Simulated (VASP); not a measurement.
# TiPd2 (I4/mmm) in VASP: equation of state, part 2 of 2

VASP 6.6.1. The steps go on from the part before.

### Step 3. Equation of state, PBE, 15.06 Å³/atom (volume scaled by 0.96)

INCAR

```
SYSTEM = TiPd2
ALGO = Normal
EDIFF = 1E-7
ENCUT = 520
GGA = PE
ISIF = 2
ISMEAR = -1
LASPH = .TRUE.
LCHARG = .FALSE.
LREAL = .FALSE.
LWAVE = .FALSE.
NBANDS = 23
NELM = 60
PREC = Accurate
SIGMA = 0.05
```

KPOINTS

```
k-points
0
G
  11 11 11
  0 0 0
```

POSCAR

```
TiPd2
1.0
   -1.6152682872      1.6152682872      4.3289252838
    1.6152682872     -1.6152682872      4.3289252838
    1.6152682872      1.6152682872     -4.3289252838
Pd Ti
2 1
Direct
    0.3431350000      0.3431350000      0.0000000000
    0.6568650000      0.6568650000      0.0000000000
    0.0000000000      0.0000000000      0.0000000000
```

Potentials or basis: VASP PAW PBE potentials, release 64 (Pd, Ti_sv).

The run is started by

```console
> cat potpaw_PBE.64/Pd/POTCAR potpaw_PBE.64/Ti_sv/POTCAR > POTCAR
> mpirun -np 1 vasp_std > vasp.out
```

Hardware: 1 thread of Intel Xeon Platinum 8559C (Emerald Rapids), shared host.

The run converged. Its results:

```
Free energy            : -20.1169 eV
Pressure               : 6.0 GPa
Largest force          : 0.087 eV/Å
Band gap on the k mesh : none (metal or under the smearing width)
```

### Step 4. Equation of state, PBE, 15.37 Å³/atom (volume scaled by 0.98)

INCAR

```
ALGO = Normal
EDIFF = 1E-7
ENCUT = 520
GGA = PE
ISIF = 2
ISMEAR = -1
LASPH = T
LCHARG = F
LREAL = F
LWAVE = F
NBANDS = 23
NELM = 60
PREC = Accurate
SIGMA = 0.05
```

KPOINTS

```
k-points
0
Gamma
  11 11 11
```

POSCAR

```
TiPd2
1.0
   -1.6264084206      1.6264084206      4.3587808844
    1.6264084206     -1.6264084206      4.3587808844
    1.6264084206      1.6264084206     -4.3587808844
Pd Ti
2 1
Direct
    0.3431350000      0.3431350000      0.0000000000
    0.6568650000      0.6568650000      0.0000000000
    0.0000000000      0.0000000000      0.0000000000
```

The run is started by

```console
> cat potpaw_PBE.64/Pd/POTCAR potpaw_PBE.64/Ti_sv/POTCAR > POTCAR
> mpirun -np 1 vasp_std > vasp.out
```

It converged, with:

* Free energy: -20.1413 eV
* Pressure: 2.2 GPa
* Largest force: 0.027 eV/Å
* Band gap on the k mesh: none (metal or under the smearing width)

### Step 5. Equation of state, PBE, 16.00 Å³/atom (volume scaled by 1.02)

INCAR

```
PREC = Accurate
ENCUT = 520
EDIFF = 1E-7
ISMEAR = -1
SIGMA = 0.05
LREAL = False
LASPH = True
NELM = 100
ALGO = Normal
ISIF = 2
LWAVE = False
LCHARG = False
GGA = PE
NBANDS = 23
```

KPOINTS

```
regular mesh
0
Gamma
  11 11 11
```

POSCAR

```
TiPd2
1.0
   -1.6482420114      1.6482420114      4.4172949926
    1.6482420114     -1.6482420114      4.4172949926
    1.6482420114      1.6482420114     -4.4172949926
Pd Ti
2 1
Direct
    0.3431350000      0.3431350000      0.0000000000
    0.6568650000      0.6568650000      0.0000000000
    0.0000000000      0.0000000000      0.0000000000
```

Potentials or basis: VASP PAW PBE potentials, release 64 (Pd, Ti_sv).

The run is started by

```console
> cat potpaw_PBE.64/Pd/POTCAR potpaw_PBE.64/Ti_sv/POTCAR > POTCAR
> mpirun -np 1 vasp_std > vasp.out
```

OUTCAR:

```text
PREC = Accurate
   ENCUT = 520
   EDIFF = 1E-7
   ISMEAR = -1
   LREAL = False
   LASPH = True
   NELM = 100
   ISIF = 2
   GGA = PE

 Found    126 irreducible k-points:

 Following reciprocal coordinates:
            Coordinates               Weight
  0.000000  0.000000  0.000000      1.000000
  0.090909  0.000000 -0.000000      8.000000
  0.181818  0.000000  0.000000      8.000000
  0.272727  0.000000  0.000000      8.000000
  0.363636  0.000000 -0.000000      8.000000
  0.454545  0.000000 -0.000000      8.000000
[... 234 lines left out ...]
  FORCE on cell =-STRESS in cart. coord.  units (eV):
  Direction    XX          YY          ZZ          XY          YZ          ZX
  --------------------------------------------------------------------------------------
  -------------------------------------------------------------------------------------
  Total       -1.1582552     -1.1582552     -1.3673760      0.0000000      0.0000000     -0.0000000
  in kB      -38.6595212    -38.6595212    -45.6394265      0.0000000      0.0000000     -0.0000000
  external PRESSURE =     -40.9861563 kB  Pullay stress =       0.0000000 kB

 VOLUME and BASIS-vectors are now :
 -----------------------------------------------------------------------------
  energy-cutoff  :      520.00
  volume of cell :       48.00
      direct lattice vectors                 reciprocal lattice vectors
    -1.648242011  1.648242011  4.417294993     0.000000000  0.303353510  0.113191444
     1.648242011 -1.648242011  4.417294993     0.303353510  0.000000000  0.113191444
     1.648242011  1.648242011 -4.417294993     0.303353510  0.303353510  0.000000000

 POSITION                                       TOTAL-FORCE (eV/Angst)
 -----------------------------------------------------------------------------------
      0.00000      0.00000      3.03146        -0.000000     -0.000000      0.082206
      0.00000      0.00000      5.80313         0.000000      0.000000     -0.082206
      0.00000      0.00000      0.00000        -0.000000     -0.000000      0.000000
 -----------------------------------------------------------------------------------
    total drift:                               -0.000000     -0.000000      0.000000

  FREE ENERGIE OF THE ION-ELECTRON SYSTEM (eV)
  ---------------------------------------------------
  free  energy   TOTEN  =       -20.1297407248 eV

  energy  without entropy=      -20.1100304396  energy(sigma->0) =      -20.11988558
```

Hardware: 1 thread of Intel Xeon Platinum 8559C (Emerald Rapids), shared host.

Results:

- Free energy: -20.1297 eV
- Pressure: -4.1 GPa
- Largest force: 0.082 eV/Å
- Band gap on the k mesh: none (metal or under the smearing width)

### Step 6. Equation of state, PBE, 16.31 Å³/atom (volume scaled by 1.04)

INCAR

```
SYSTEM = TiPd2
ALGO = Normal
EDIFF = 1E-7
ENCUT = 520
GGA = PE
ISIF = 2
ISMEAR = -1
LASPH = .True.
LCHARG = .False.
LREAL = .False.
LWAVE = .False.
NBANDS = 23
NELM = 60
PREC = Accurate
SIGMA = 0.05
```

KPOINTS

```
k-points
0
Gamma
  11 11 11
  0 0 0
```

POSCAR

```
TiPd2
1.0
   -1.6589451815      1.6589451815      4.4459795301
    1.6589451815     -1.6589451815      4.4459795301
    1.6589451815      1.6589451815     -4.4459795301
Pd Ti
2 1
Direct
    0.3431350000      0.3431350000      0.0000000000
    0.6568650000      0.6568650000      0.0000000000
    0.0000000000      0.0000000000      0.0000000000
```

Potentials or basis: VASP PAW PBE potentials, release 64 (Pd, Ti_sv).

The run is started by

```console
> cat potpaw_PBE.64/Pd/POTCAR potpaw_PBE.64/Ti_sv/POTCAR > POTCAR
> mpirun -np 1 vasp_std > vasp.out
```

Hardware: 1 thread of Intel Xeon Platinum 8559C (Emerald Rapids), shared host.

The run converged. Its results:

| Quantity | Value |
| --- | --- |
| Free energy | -20.0982 eV |
| Pressure | -6.7 GPa |
| Largest force | 0.132 eV/Å |
| Band gap on the k mesh | none (metal or under the smearing width) |

### Step 7. Equation of state, PBE, 16.63 Å³/atom (volume scaled by 1.06)

INCAR

```
PREC = Accurate
ENCUT = 520
EDIFF = 1E-7
ISMEAR = -1
SIGMA = 0.05
LREAL = False
LASPH = True
NELM = 80
ALGO = Normal
ISIF = 2
LWAVE = False
LCHARG = False
GGA = PE
NBANDS = 23
```

KPOINTS

```
Automatic mesh
0
Gamma
  11 11 11
```

POSCAR

```
TiPd2
1.0
   -1.6695119962      1.6695119962      4.4742986346
    1.6695119962     -1.6695119962      4.4742986346
    1.6695119962      1.6695119962     -4.4742986346
Pd Ti
2 1
Direct
    0.3431350000      0.3431350000      0.0000000000
    0.6568650000      0.6568650000      0.0000000000
    0.0000000000      0.0000000000      0.0000000000
```

The run is started by

```console
> cat potpaw_PBE.64/Pd/POTCAR potpaw_PBE.64/Ti_sv/POTCAR > POTCAR
> mpirun -np 1 vasp_std > vasp.out
```

The run converged. Its results:

| Property | Result |
| --- | --- |
| Free energy | -20.0520 eV |
| Pressure | -9.1 GPa |
| Largest force | 0.180 eV/Å |
| Band gap on the k mesh | none (metal or under the smearing width) |

### Step 8. Equation of state, PBE

This step only gathers the single runs of the series.

Results:

```
Equilibrium volume                        : 15.59 Å³/atom
Bulk modulus at fixed shape and positions : 163 GPa
Pressure derivative of the bulk modulus   : 4.9
```

Energy against volume, from the lowest point:
```tsv
volume (Å³/atom)	energy (meV/atom)
14.746	25.28
15.059	9.31
15.373	1.17
15.687	0.00
16.001	5.01
16.314	15.53
16.628	30.93
```

Caveat: the cell was scaled at fixed shape and fractional positions, which overstates the stiffness of a crystal with free parameters, most of all of layers and chains.
